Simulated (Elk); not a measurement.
**Eigenvalues along a path: BiTe**

```
cell (Å)
  0.0000 3.2350 3.2350
  3.2350 0.0000 3.2350
  3.2350 3.2350 0.0000
atom  nuclear charge  fractional position
  1  83.00  0.0000 0.0000 0.0000
  2  52.00  0.5000 0.5000 0.5000
```

The cell is entry 9008604 of the Crystallography Open Database, unrelaxed.

Level of theory: DFT with PBEsol, scalar-relativistic, in Elk 11.2.3 (with local patches); a Γ-centred 9×9×9 k mesh, Fermi–Dirac smearing of 0.054 eV, R·Kmax = 7.5, lmax = 8, sphere radii Bi 3.01, Te 2.79 bohr, no spin polarisation. all-electron APW+lo with Dirac cores.

Spin–orbit coupling is left out of the bands (the Dirac cores keep it), which matters for the heavy atoms. Elk's basis wasn't converged run by run.

Path points, in fractions of the reciprocal vectors: Γ (0.000, 0.000, 0.000), X (0.500, 0.000, 0.500), U (0.625, 0.250, 0.625), K (0.375, 0.375, 0.750), L (0.500, 0.500, 0.500), W (0.500, 0.250, 0.750). The distance column jumps between branches of the path. Levels in eV from the Fermi level; bands 6 to 21, counted from the lowest band of the run. The gap is zero.

```
# k(1/Å) point b6 b7 b8 b9 b10 b11 b12 b13 b14 b15 b16 b17 b18 b19 b20 b21
0.000 Γ -22.98 -22.98 -22.97 -22.97 -22.97 -13.51 -8.11 -2.50 -2.50 -2.50 2.19 2.19 2.19 4.69 4.69 4.69
0.092 - -22.98 -22.98 -22.97 -22.97 -22.97 -13.48 -8.18 -2.55 -2.55 -2.37 1.80 2.20 2.20 4.52 4.80 4.80
0.185 - -22.98 -22.98 -22.97 -22.97 -22.97 -13.40 -8.36 -2.67 -2.67 -2.01 0.95 2.26 2.26 4.16 5.13 5.13
0.277 - -22.98 -22.98 -22.97 -22.97 -22.97 -13.27 -8.62 -2.85 -2.85 -1.57 0.08 2.36 2.36 3.77 5.64 5.64
0.370 - -22.98 -22.97 -22.97 -22.97 -22.97 -13.09 -8.90 -3.06 -3.06 -1.69 -0.07 2.51 2.51 3.40 6.29 6.29
0.462 - -22.98 -22.97 -22.97 -22.97 -22.97 -12.86 -9.17 -3.28 -3.28 -2.51 0.63 2.70 2.70 3.06 6.97 7.07
0.555 - -22.99 -22.97 -22.97 -22.96 -22.96 -12.61 -9.41 -3.49 -3.49 -3.39 1.56 2.78 2.92 2.92 7.29 7.65
0.647 - -22.99 -22.97 -22.97 -22.96 -22.96 -12.34 -9.61 -4.19 -3.68 -3.68 2.56 2.56 3.15 3.15 7.67 7.96
0.740 - -22.99 -22.97 -22.97 -22.96 -22.96 -12.09 -9.77 -4.86 -3.82 -3.82 2.39 3.36 3.36 3.54 8.12 8.30
0.832 - -22.99 -22.97 -22.97 -22.96 -22.96 -11.88 -9.87 -5.35 -3.92 -3.92 2.27 3.53 3.53 4.39 8.62 8.64
0.925 - -22.99 -22.97 -22.97 -22.96 -22.96 -11.76 -9.92 -5.61 -3.97 -3.97 2.22 3.62 3.62 4.92 8.85 9.21
0.971 X -22.99 -22.97 -22.97 -22.96 -22.96 -11.75 -9.93 -5.64 -3.98 -3.98 2.21 3.63 3.63 5.00 8.88 9.37
1.014 - -22.99 -22.97 -22.97 -22.96 -22.96 -11.74 -9.94 -5.64 -3.97 -3.97 2.23 3.60 3.60 4.98 8.93 9.42
1.100 - -22.99 -22.97 -22.97 -22.96 -22.96 -11.70 -10.05 -5.59 -3.91 -3.90 2.40 3.32 3.38 4.90 9.10 9.29
1.186 - -22.99 -22.97 -22.97 -22.96 -22.96 -11.61 -10.25 -5.50 -3.78 -3.75 2.59 2.87 3.15 4.74 8.41 9.18
1.272 - -22.99 -22.97 -22.97 -22.96 -22.96 -11.48 -10.52 -5.36 -3.60 -3.55 2.27 2.31 3.50 4.52 7.75 8.52
1.314 U -22.99 -22.97 -22.97 -22.96 -22.96 -11.40 -10.66 -5.27 -3.48 -3.43 2.01 2.03 3.82 4.39 7.43 8.22
1.909 K -22.99 -22.97 -22.97 -22.96 -22.96 -11.40 -10.66 -5.27 -3.48 -3.43 2.01 2.03 3.82 4.39 7.43 8.22
2.003 - -22.99 -22.98 -22.97 -22.96 -22.96 -11.29 -10.93 -5.05 -3.18 -3.12 1.39 1.43 4.09 4.65 6.79 7.59
2.096 - -22.98 -22.98 -22.97 -22.96 -22.96 -11.51 -10.82 -4.79 -2.82 -2.75 0.79 0.86 3.76 5.64 6.20 7.03
2.190 - -22.98 -22.98 -22.97 -22.96 -22.96 -11.87 -10.53 -4.49 -2.42 -2.35 0.25 0.32 3.44 5.67 6.53 6.72
2.284 - -22.98 -22.98 -22.97 -22.96 -22.96 -12.22 -10.19 -4.16 -2.03 -1.92 -0.17 -0.13 3.14 5.22 6.10 7.54
2.377 - -22.98 -22.98 -22.97 -22.97 -22.96 -12.54 -9.81 -3.82 -1.76 -1.57 -0.42 -0.35 2.87 4.86 5.72 7.43
2.471 - -22.98 -22.98 -22.97 -22.97 -22.97 -12.83 -9.42 -3.48 -1.78 -1.54 -0.28 -0.13 2.65 4.58 5.40 7.13
2.565 - -22.98 -22.98 -22.97 -22.97 -22.97 -13.07 -9.04 -3.16 -1.98 -1.78 0.22 0.37 2.47 4.42 5.14 6.37
2.658 - -22.98 -22.98 -22.97 -22.97 -22.97 -13.26 -8.68 -2.89 -2.19 -2.05 0.83 0.96 2.34 4.38 4.94 5.66
2.752 - -22.98 -22.98 -22.97 -22.97 -22.97 -13.40 -8.38 -2.68 -2.36 -2.29 1.46 1.54 2.26 4.45 4.80 5.14
2.846 - -22.98 -22.98 -22.97 -22.97 -22.97 -13.48 -8.18 -2.55 -2.47 -2.45 1.97 2.00 2.20 4.60 4.72 4.80
2.939 Γ -22.98 -22.98 -22.97 -22.97 -22.97 -13.51 -8.11 -2.50 -2.50 -2.50 2.19 2.19 2.19 4.69 4.69 4.69
3.028 - -22.98 -22.98 -22.97 -22.97 -22.97 -13.48 -8.18 -2.49 -2.49 -2.48 2.05 2.08 2.08 4.63 4.74 4.74
3.116 - -22.98 -22.98 -22.97 -22.97 -22.97 -13.41 -8.36 -2.47 -2.47 -2.40 1.71 1.80 1.80 4.55 4.89 4.89
3.205 - -22.98 -22.98 -22.97 -22.97 -22.97 -13.28 -8.64 -2.43 -2.43 -2.30 1.27 1.42 1.42 4.53 5.14 5.14
3.293 - -22.98 -22.98 -22.97 -22.97 -22.97 -13.11 -9.00 -2.37 -2.37 -2.18 0.81 1.00 1.00 4.65 5.48 5.48
3.382 - -22.98 -22.98 -22.97 -22.97 -22.97 -12.89 -9.40 -2.29 -2.29 -2.06 0.37 0.58 0.58 4.91 5.91 5.91
3.470 - -22.98 -22.98 -22.97 -22.96 -22.96 -12.63 -9.84 -2.19 -2.19 -1.93 -0.02 0.19 0.19 5.31 6.42 6.42
3.559 - -22.98 -22.98 -22.97 -22.96 -22.96 -12.33 -10.29 -2.07 -2.07 -1.80 -0.36 -0.15 -0.15 5.83 7.01 7.01
3.647 - -22.98 -22.98 -22.97 -22.96 -22.96 -11.99 -10.72 -1.96 -1.96 -1.68 -0.64 -0.42 -0.42 6.45 7.66 7.66
3.736 - -22.98 -22.98 -22.97 -22.96 -22.96 -11.65 -11.12 -1.89 -1.89 -1.59 -0.80 -0.57 -0.57 7.11 8.07 8.30
3.780 L -22.98 -22.98 -22.97 -22.96 -22.96 -11.55 -11.22 -1.88 -1.88 -1.57 -0.83 -0.59 -0.59 7.31 7.87 8.46
3.826 - -22.98 -22.98 -22.97 -22.96 -22.96 -11.55 -11.22 -2.00 -1.93 -1.66 -0.75 -0.53 -0.44 7.23 7.80 8.42
3.918 - -22.98 -22.98 -22.97 -22.96 -22.96 -11.52 -11.19 -2.60 -2.47 -1.74 -0.65 0.11 0.31 6.80 7.30 8.42
4.009 - -22.98 -22.98 -22.97 -22.96 -22.96 -11.47 -11.14 -3.24 -3.14 -1.72 -0.58 0.96 1.17 6.28 6.69 8.57
4.101 - -22.98 -22.98 -22.97 -22.96 -22.96 -11.41 -11.06 -3.82 -3.74 -1.67 -0.49 1.83 2.05 5.81 6.13 8.84
4.192 - -22.98 -22.98 -22.97 -22.96 -22.96 -11.33 -10.99 -4.29 -4.25 -1.62 -0.40 2.66 2.85 5.44 5.67 9.21
4.284 - -22.99 -22.98 -22.97 -22.97 -22.96 -11.27 -10.91 -4.65 -4.63 -1.58 -0.31 3.36 3.49 5.22 5.35 9.60
4.375 - -22.99 -22.98 -22.97 -22.97 -22.96 -11.22 -10.86 -4.87 -4.87 -1.55 -0.25 3.82 3.86 5.16 5.19 9.71
4.467 W -22.99 -22.98 -22.97 -22.97 -22.96 -11.20 -10.84 -4.95 -4.95 -1.54 -0.23 3.97 3.97 5.17 5.17 9.70
4.555 - -22.99 -22.97 -22.97 -22.96 -22.96 -11.31 -10.71 -5.16 -4.72 -1.97 0.28 3.61 4.26 4.54 5.96 9.56
4.643 - -22.99 -22.97 -22.97 -22.96 -22.96 -11.47 -10.48 -5.35 -4.48 -2.66 1.18 3.19 4.11 4.52 6.86 9.39
4.732 - -22.99 -22.97 -22.97 -22.96 -22.96 -11.60 -10.25 -5.49 -4.26 -3.26 2.13 2.76 3.86 4.74 7.83 9.24
4.820 - -22.99 -22.97 -22.97 -22.96 -22.96 -11.69 -10.05 -5.59 -4.09 -3.71 2.42 2.99 3.71 4.90 8.84 9.11
4.908 - -22.99 -22.97 -22.97 -22.96 -22.96 -11.74 -9.94 -5.64 -3.99 -3.95 2.23 3.55 3.64 4.98 8.93 9.43
4.952 X -22.99 -22.97 -22.97 -22.96 -22.96 -11.75 -9.93 -5.64 -3.98 -3.98 2.21 3.63 3.63 5.00 8.88 9.37
```

Timing: the Elk run behind this (2 atoms in its input) needed 27 s (wall time) on one thread of Arm Neoverse V1. The command was `OMP_NUM_THREADS=1 elk`. The host was shared with other jobs.
